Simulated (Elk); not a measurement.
Runs of Elk 11.2.3 (patched build) on CaO. Symmetry: Fm-3m, No. 225, cubic system. The conventional cell has a = 4.807 Å, b = 4.807 Å, c = 4.807 Å, α = 90.00°, β = 90.00°, γ = 90.00°. Around Ca (site symmetry m-3m) lie 6 O at 2.40 Å. O (site symmetry m-3m) is surrounded by 6 Ca at 2.40 Å. The cell is a database's computed one.

| task | level | potentials or basis | muffin-tin radii | gmaxvr | lmaxapw | nxlo | lorbcnd | rgkmax | gap on the mesh (eV) | V0 of scaled cells (Å³/atom) | B0 (GPa) |
| --- | --- | --- | --- | --- | --- | --- | --- | --- | --- | --- | --- |
| equation of state | PBE | APW+lo converged | Ca 2.4, O 1.8 bohr | 20 | 10 | 2 | yes | 10 | - | 14.09 | 105 |
| band structure | PBEsol | APW+lo | Ca 2.4, O 1.8 bohr | 14 | 9 | - | - | 8 | 3.56 | - | - |
| band structure | PBE | APW+lo | O 1.8, Ca 2.4 bohr | 14 | 9 | - | - | 8 | 3.66 | - | - |
| equation of state | PBEsol | APW+lo converged | Ca 2.4, O 1.8 bohr | 20 | 10 | 2 | yes | 10 | - | (a) | (b) |
| equation of state | PBE | APW+lo converged | O 1.8, Ca 2.4 bohr | 20 | 10 | 2 | yes | 10 | - | 14.09 | 105 |
| single point | PBE | APW+lo converged | Ca 2.4, O 1.8 bohr | 20 | 10 | 2 | yes | 10 | 3.65 | - | - |

Alike in all rows: no spin polarisation; cell as given; k mesh 10 × 10 × 10; smearing fermi-dirac 0.05 eV.

Fill in the values left out.

(a) 13.54; (b) 115.

A k mesh can miss the band edges.

Not every run made on this cell is shown here.

Wall times with 2 atoms in the input: PBE band structure, 4.3 s; PBEsol band structure, 12 s; PBE equation of state, 88 s; PBE single point (2 runs), 25 s to 2.6 min each; PBEsol equation of state, 3.2 min. They ran on 4 threads of various AMD EPYC and Arm Neoverse processors. Launch command: `OMP_NUM_THREADS=4 elk`. This isn't a like-for-like benchmark. The hosts were shared with other jobs.
